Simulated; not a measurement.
# Si (P6/mmm): settings compared

Aim: see how the results for Si move with the level of theory and the settings. Levels: revPBE+D3(BJ), revPBE+D4, BLYP+D3(BJ), BLYP+D4, PBE. Tasks: relaxation of cell and atoms, single point.

Everything below comes from runs of the program. Logs are shortened: lines on timing, memory, paths and dates and some standing lists are left out, and cuts for length are marked.

## 1. Starting point

The structure is hexagonal, space group P6/mmm (No. 191). The conventional cell has a = 2.621 Å, b = 2.621 Å, c = 2.466 Å, α = 90.00°, β = 90.00°, γ = 120.00°. Si (site symmetry 6/mmm) is surrounded by 8 Si at 2.47 to 2.62 Å.

This isn't the form of Si at room conditions, which is diamond.

## 2. Relaxation of cell and atoms, revPBE+D3(BJ)

input.yaml

```yaml
crystal:
  lattice:
    - [2.6205428149, 0.0, 0.0]
    - [-1.3102714075, 2.2694566494, 0.0]
    - [0.0, 0.0, 2.46635439]
  atoms:
    - { symbol: Si, position: [0.0, 0.0, 0.0] }
hamiltonian:
  xc: revpbe
  pseudopotentials: { kind: paw }
  dispersion: d3bj
kpoints:
  mp_grid: { grid: [12, 12, 11] }
scf:
  occupations: { method: fermi_dirac, width: 0.05 }
output:
  forces: true
  stress: true
  eigenvalues: true
relax:
  f_tol: 0.01
  max_steps: 40
  cell: { stress_tol: 0.05 }
```

Potentials or basis: built-in PAW.

Command:

```console
$ dft run input.yaml --threads 2 --pin off --max-ram 5632MiB --backend cpu --events-out ev --progress --plain --runs-dir out
```

Standard output:

```text
Warning: RAYON_NUM_THREADS=2 ignored (pool sized by the plan → 2); use --threads N
Engine: dft, aarch64-unknown-linux-gnu
Pseudopotentials: kind: paw
Pseudopotential: Si, paw, valence charge 4, recommended cutoff 420 eV (normal), Si.paw
Functional definition: revPBE
  parameter kappa = 1.245
  parameter beta = 0.06672455060314922
  exchange = pbe_x(kappa = kappa, mu = beta*pi^2/3)
  correlation = pbe_c(beta = beta)
Crystal: 1 atoms, lattice volume = 14.668 Å³
Basis set: ecut = 420 eV, 279 PW (Γ), exchange–correlation on 36×36×36 points (8 copies of the dense FFT grid, shifted against one another)
Bands: 6, of which v1, the nominal top of the filled ones, is band 2 counted from 1 (1 counted from 0)
Symmetry: 24 space group operations
Space group: P6/mmm (ITA 191), of the structure as read, at distance tolerance 2.4e-5 Å
k-points: 114 of 1584
Non-local potential: Si, projectors of the file, l = 0: 2, l = 1: 2, l = 2: 2
PAW form: soft (Blöchl's): semilocal exchange-correlation on the pseudo side does not see the compensation charge
PAW frozen core: Si, regenerated for the run's functional, and the local potential with it (the file was generated under x = pbe(κ = 0.804, μ = 0.2195149727645171), c = pbe(β = 0.06672455060314922))
PAW one-centre angular grid: Si, 110 points (default); XC on 64 Gauss nodes
Initial density: superposition of atomic densities (neutral atoms: chi_scale 0, normalization atom), corrected by the library's trained network
Initial wavefunctions: pseudopotential atomic-orbital guess
Functional: x = revpbe(κ = 1.245, μ = 0.2195149727645171), c = pbe(β = 0.06672455060314922)
SCF iter   1: F=—  HF=-638.534941 eV  |F-HF|=—  |Δ(HF+E_count)|=         —  Δρ=2.31e-3  dr2=5.51e-4  ethr=1.77e-3  ⟨swp⟩=5.3  Hψ=6430  notcnv=0
preconditioner: auto → none  [metal: Δε(μ)=0.046 eV  Ē_g=13.926 eV  σ=0.050 eV  W_gap=0.22  n_scr=0 (ndim 8)  ℏωp=19.4 eV  f_vac=0.000  D(μ)=0.39/eV (n_scr^D=0)]
SCF iter   2: F=—  HF=-638.534899 eV  |F-HF|=—  |Δ(HF+E_count)|=   4.26e-5  Δρ=1.02e-3  dr2=9.07e-5  ethr=1.38e-5  ⟨swp⟩=1.4  Hψ=1654  notcnv=0
SCF iter   3: F=—  HF=-638.534888 eV  |F-HF|=—  |Δ(HF+E_count)|=   1.04e-5  Δρ=1.25e-4  dr2=1.22e-6  ethr=2.27e-6  ⟨swp⟩=1.9  Hψ=862  notcnv=0
iter 4 did not close the SCF: its close was put off for the readings that it lacked (scf_convergence_deferred on its scf_iter line)
SCF iter   4: F=-638.534889 eV  HF=-638.534889 eV  |F-HF|=3.42e-8  |Δ(HF+E_count)|=   7.22e-7  Δρ=2.84e-5  dr2=7.39e-8  ethr=3.04e-8  ⟨swp⟩=1.2  Hψ=699  notcnv=0
iter 5 did not close the SCF: its close was put off for the readings that it lacked (scf_convergence_deferred on its scf_iter line)
SCF iter   5: F=-638.534889 eV  HF=-638.534889 eV  |F-HF|=6.09e-11  |Δ(HF+E_count)|=   3.96e-8  Δρ=1.04e-6  dr2=5.31e-11  ethr=1.85e-9  ⟨swp⟩=2.0  Hψ=891  notcnv=0
SCF iter   6: F=-638.534889 eV  HF=-638.534889 eV  |F-HF|=0.00e0  |Δ(HF+E_count)|=  1.36e-10  Δρ=5.39e-8  dr2=2.76e-13  ethr=1.33e-12  ⟨swp⟩=1.3  Hψ=2076  notcnv=0
SCF 1 converged in 6 iterations: F = -638.534889 eV  dr2 = 2.76e-13
relax step   1: F+E_penalty+E_count = -638.53488911 eV  Δ(F+E_penalty+E_count) = +0.000e0 eV  max|allowed force component| = 0.000e0 eV/Å  Δτ_max = 0.0000 Å  P = -4.827 GPa  Ω = 14.668 Å³  (6 SCF iters, dr2 threshold 1.00e-7 eV, accepted)
Crystal: 1 atoms, lattice volume = 14.196 Å³
Initial density: handed on by an earlier stage of this run
Initial wavefunctions: those handed on with the density
iter 1 solved again at ethr=8.78e-6 eV; its pass at ethr=3.10e-3 eV (dr2=3.51e-4 eV) is discarded
SCF iter   1: F=—  HF=-638.546199 eV  |F-HF|=—  |Δ(HF+E_count)|=         —  Δρ=1.50e-3  dr2=3.55e-4  ethr=8.78e-6  ⟨swp⟩=1.0  Hψ=6986  notcnv=0
preconditioner: auto → none  [insulator: Δε(μ)=0.177 eV  Ē_g=14.208 eV  σ=0.050 eV  W_gap=0.64  n_scr=0 (ndim 8)  ℏωp=19.7 eV  f_vac=0.000  D(μ)=0.27/eV (n_scr^D=0)  ε∞_Penn≈2.9]
SCF iter   2: F=—  HF=-638.546048 eV  |F-HF|=—  |Δ(HF+E_count)|=   1.51e-4  Δρ=5.91e-4  dr2=4.69e-5  ethr=8.78e-6  ⟨swp⟩=1.0  Hψ=684  notcnv=0
SCF iter   3: F=—  HF=-638.546004 eV  |F-HF|=—  |Δ(HF+E_count)|=   4.35e-5  Δρ=8.23e-5  dr2=5.74e-7  ethr=1.17e-6  ⟨swp⟩=1.9  Hψ=869  notcnv=0
SCF iter   4: F=-638.546004 eV  HF=-638.546004 eV  |F-HF|=9.58e-10  |Δ(HF+E_count)|=   5.16e-8  Δρ=4.78e-6  dr2=2.64e-9  ethr=2.50e-9  ⟨swp⟩=5.0  Hψ=3582  notcnv=0
SCF 2 converged in 4 iterations: F = -638.546004 eV  dr2 = 2.64e-9
relax step   2: F+E_penalty+E_count = -638.54600436 eV  Δ(F+E_penalty+E_count) = -1.112e-2 eV  max|allowed force component| = 0.000e0 eV/Å  Δτ_max = 0.0000 Å  P = -1.185 GPa  Ω = 14.196 Å³  energy of the carried Pulay correction = +7.285e-5 eV  (4 SCF iters, dr2 threshold 1.00e-7 eV, accepted)
Crystal: 1 atoms, lattice volume = 14.048 Å³
iter 1 solved again at ethr=9.90e-7 eV; its pass at ethr=3.10e-3 eV (dr2=3.96e-5 eV) is discarded
SCF iter   1: F=—  HF=-638.546664 eV  |F-HF|=—  |Δ(HF+E_count)|=         —  Δρ=5.08e-4  dr2=4.00e-5  ethr=9.90e-7  ⟨swp⟩=1.3  Hψ=6611  notcnv=0
preconditioner: auto → none  [insulator: Δε(μ)=0.214 eV  Ē_g=14.299 eV  σ=0.050 eV  W_gap=0.71  n_scr=0 (ndim 8)  ℏωp=19.8 eV  f_vac=0.000  D(μ)=0.26/eV (n_scr^D=0)  ε∞_Penn≈2.9]
SCF iter   2: F=—  HF=-638.546624 eV  |F-HF|=—  |Δ(HF+E_count)|=   4.04e-5  Δρ=1.99e-4  dr2=5.28e-6  ethr=9.90e-7  ⟨swp⟩=1.0  Hψ=684  notcnv=0
SCF iter   3: F=-638.546621 eV  HF=-638.546621 eV  |F-HF|=1.30e-8  |Δ(HF+E_count)|=   2.58e-6  Δρ=2.78e-5  dr2=6.53e-8  ethr=2.50e-9  ⟨swp⟩=3.5  Hψ=3139  notcnv=0
SCF 3 converged in 3 iterations: F = -638.546621 eV  dr2 = 6.53e-8
relax step   3: F+E_penalty+E_count = -638.54662113 eV  Δ(F+E_penalty+E_count) = -6.168e-4 eV  max|allowed force component| = 0.000e0 eV/Å  Δτ_max = 0.0000 Å  P = +0.106 GPa  Ω = 14.048 Å³  energy of the carried Pulay correction = +9.604e-5 eV  (3 SCF iters, dr2 threshold 1.00e-7 eV, accepted)
Crystal: 1 atoms, lattice volume = 14.059 Å³
iter 1 solved again at ethr=3.00e-8 eV; its pass at ethr=3.10e-3 eV (dr2=1.20e-6 eV) is discarded
SCF iter   1: F=—  HF=-638.546650 eV  |F-HF|=—  |Δ(HF+E_count)|=         —  Δρ=8.60e-5  dr2=1.22e-6  ethr=3.00e-8  ⟨swp⟩=1.1  Hψ=6561  notcnv=0
preconditioner: auto → none  [insulator: Δε(μ)=0.205 eV  Ē_g=14.292 eV  σ=0.050 eV  W_gap=0.69  n_scr=0 (ndim 8)  ℏωp=19.8 eV  f_vac=0.000  D(μ)=0.26/eV (n_scr^D=0)  ε∞_Penn≈2.9]
SCF iter   2: F=—  HF=-638.546626 eV  |F-HF|=—  |Δ(HF+E_count)|=   2.38e-5  Δρ=2.62e-5  dr2=1.11e-7  ethr=3.00e-8  ⟨swp⟩=1.1  Hψ=704  notcnv=0
SCF iter   3: F=-638.546626 eV  HF=-638.546626 eV  |F-HF|=6.93e-12  |Δ(HF+E_count)|=   4.01e-8  Δρ=9.76e-7  dr2=4.38e-11  ethr=1.95e-9  ⟨swp⟩=3.9  Hψ=1694  notcnv=0
SCF 4 converged in 3 iterations: F = -638.546626 eV  dr2 = 4.38e-11
relax step   4: F+E_penalty+E_count = -638.54662641 eV  Δ(F+E_penalty+E_count) = -5.275e-6 eV  max|allowed force component| = 0.000e0 eV/Å  Δτ_max = 0.0000 Å  P = +0.009 GPa  Ω = 14.059 Å³  energy of the carried Pulay correction = +9.412e-5 eV  (3 SCF iters, dr2 threshold 7.79e-8 eV, accepted)
Initial wavefunctions: pseudopotential atomic-orbital guess (no wavefunctions were taken with the density)
iter 1 solved again at ethr=5.20e-8 eV; its pass at ethr=3.10e-3 eV (dr2=2.08e-6 eV) is discarded
SCF iter   1: F=—  HF=-638.546580 eV  |F-HF|=—  |Δ(HF+E_count)|=         —  Δρ=2.29e-5  dr2=6.80e-9  ethr=5.20e-8  ⟨swp⟩=3.3  Hψ=8602  notcnv=0
SCF iter   2: F=—  HF=-638.546558 eV  |F-HF|=—  |Δ(HF+E_count)|=   2.18e-5  Δρ=1.19e-5  dr2=1.89e-9  ethr=1.70e-10  ⟨swp⟩=2.0  Hψ=915  notcnv=0
SCF iter   3: F=—  HF=-638.546558 eV  |F-HF|=—  |Δ(HF+E_count)|=   1.92e-8  Δρ=2.47e-6  dr2=9.53e-11  ethr=4.73e-11  ⟨swp⟩=2.0  Hψ=910  notcnv=0
SCF iter   4: F=—  HF=-638.546558 eV  |F-HF|=—  |Δ(HF+E_count)|=  8.58e-10  Δρ=3.03e-7  dr2=1.10e-11  ethr=2.38e-12  ⟨swp⟩=2.0  Hψ=910  notcnv=0
SCF iter   5: F=-638.546558 eV  HF=-638.546558 eV  |F-HF|=1.14e-13  |Δ(HF+E_count)|=  2.73e-12  Δρ=6.23e-8  dr2=2.66e-13  ethr=1.00e-12  ⟨swp⟩=4.5  Hψ=1792  notcnv=0
SCF 5 converged in 5 iterations: F = -638.546558 eV  dr2 = 2.66e-13
relax step   5: F+E_penalty+E_count = -638.54655814 eV  Δ(F+E_penalty+E_count) = +6.826e-5 eV  max|allowed force component| = 0.000e0 eV/Å  Δτ_max = 0.0000 Å  P = -0.004 GPa  Ω = 14.059 Å³  stress off target by 1.87e-2 GPa  SCF on the basis re-selected at this cell (its energy is not comparable with the rows above)  (5 SCF iters)
basis re-selected at this cell: Δ(F+E_penalty+E_count) = +6.826e-5 eV, ΔP = -0.012 GPa vs the last step (what re-selecting the basis moved, of the pressure what is left beyond the Pulay correction that the steps carried, after the strain that the cell walked since its last selection, with what the two solves' SCF thresholds leave and, on support functions, any second-order correction that the steps lacked; it is no measure of the basis error at this ecutwfc). This SCF's stress stands 1.87e-2 GPa from its target on what of the cell is left free (relax.cell.stress_tol is 5.00e-2 GPa) and its largest allowed force component is 0.00e0 eV/Å (relax.f_tol is 1.00e-2 eV/Å): within both
SCF converged after 5 iterations
Free energy (F): -638.546558 eV
Harris-Foulkes:  -638.546558 eV  (|F-HF|=1.14e-13)
Internal energy: -638.544273 eV  (E = F + TS)
E sigma→0 (E₀):  -638.545416 eV
Entropy (-TS):   -0.002285 eV (-2.285 meV/atom)
Fermi energy:    10.853118 eV
--- Per-component energies (eV) ---
  E_band       = 20.540577
  E_kinetic    = 42.450333
  E_local      = 1.326343  (includes V_loc(G=0)·N_el)
  E_nonlocal   = 25.201693
  E_hartree    = 0.946080
  E_xc         = -56.440845
  E_vxc        = -48.309518  (∫ρ·V_xc dr)
  E_paw        = -514.636559  (= ΣΔE_a)
  E_vpaw       = -2.020442  (= ΣTr[D̂ρ^β])
  E_aug_tail   = 0.000007  (compensation charges beyond the density's cutoff)
  E_ewald      = -136.504767
  E_disp       = -0.867593  (pairwise vdW)
  E_core_change = -0.018965  (= ΣΔE_core)
  E_smearing   = -0.002285  (= −TS)
  E_closure    = 0.000000  (closes the sum)
  Σ components = -638.546558   (vs F -638.546558, Δ=0.00e0)
--- Forces (eV/Å), atoms counted from 1 ---
  atom   1  Si     0.00000000     0.00000000     0.00000000
  max |Σ_I F_I| component: 2.57e-34 eV/Å
--- Stress (GPa, compression-positive) ---
       -0.014636       0.000000       0.000000
        0.000000      -0.014636      -0.000000
        0.000000      -0.000000       0.018748
  P = ⅓ Tr σ = -0.0035 GPa (-0.035 kbar)
--- Band table (eV; the first three rows and the last of 114) ---
  k-point 0: bands = ["-3.6440", "18.2607", "18.7744", "22.0868", "22.0868", "23.4843"]
  k-point 1: bands = ["-3.4486", "15.0726", "21.9299", "22.2388", "22.2388", "23.6391"]
  k-point 2: bands = ["-2.8652", "11.7887", "22.6929", "22.6929", "24.0857", "24.0857"]
  k-point 113: bands = ["9.6644", "9.7473", "9.7473", "12.8053", "14.8659", "14.8659"]
--- Relaxed structure (4 steps of the walk, 4 accepted, 1 SCFs on fresh bases) ---
  F+E_penalty+E_count = -638.54655814 eV   max|allowed force component| = 0.000e0 eV/Å   (the final SCF, on the basis selected at the relaxed cell)
  cell:  # Å, volume = 14.0595 Å³
    - [2.571603230686409, 2.832841084180684e-11, 1.1311655071439412e-18]
    - [-1.2858016153677378, 2.2270737262144, -5.655827535827472e-19]
    - [1.0646095909990047e-18, 1.6040189146045435e-32, 2.454879545357929]
  atoms:
    - { symbol: Si, position: [0.0, 0.0, 0.0] }
```

Wall time 2.7 s (2 threads of Arm Neoverse V1, shared host); peak memory 0.27 GiB.

Results:

| Quantity | Value |
| --- | --- |
| Free energy | -638.5466 eV |
| Relaxed volume | 14.06 Å³/atom |
| Relaxed cell | a = 2.572 Å, b = 2.572 Å, c = 2.455 Å, α = 90.00°, β = 90.00°, γ = 120.00° |
| Space group after relaxing (to 0.05 Å) | P6/mmm (No. 191) |
| Energy gained by relaxing | 11.7 meV/atom |
| Ionic steps | 5 |
| Pressure after relaxing | 0.0 GPa |
| Band gap on the k mesh | none (metal or under the smearing width) |

Step by step:
```tsv
step	energy change (eV)	largest force (eV/Å)	volume (Å³)
1	0.0000	0.0000	14.67
2	-0.0111	0.0000	14.20
3	-0.0117	0.0000	14.05
4	-0.0117	0.0000	14.06
5	-0.0117	0.0000	14.06
```

Final structure:
```xyz
1
Lattice="2.5716 0.0000 0.0000 -1.2858 2.2271 0.0000 0.0000 0.0000 2.4549" Properties=species:S:1:pos:R:3 pbc="T T T"
Si    0.0000    0.0000    0.0000
```

Levels at points of the mesh, in eV from the Fermi level:
```tsv
k point	band 1	band 2	band 3	band 4	band 5	band 6
(0.00, 0.00, 0.00)	-14.50	7.41	7.92	11.23	11.23	12.63
(0.00, -0.50, 0.00)	-7.58	-7.05	5.61	6.70	13.23	15.06
```

Caveat: the plane-wave basis is chosen anew once the cell has moved, so the energies of steps on either side of that aren't comparable; pairwise dispersion overbinds metals, which lowers pressure and volume; the PAW data sets come from PBE, with cores solved anew for the run's functional, which leaves a small shift of forces and pressure.

(Part 1 of 3 ends here.)
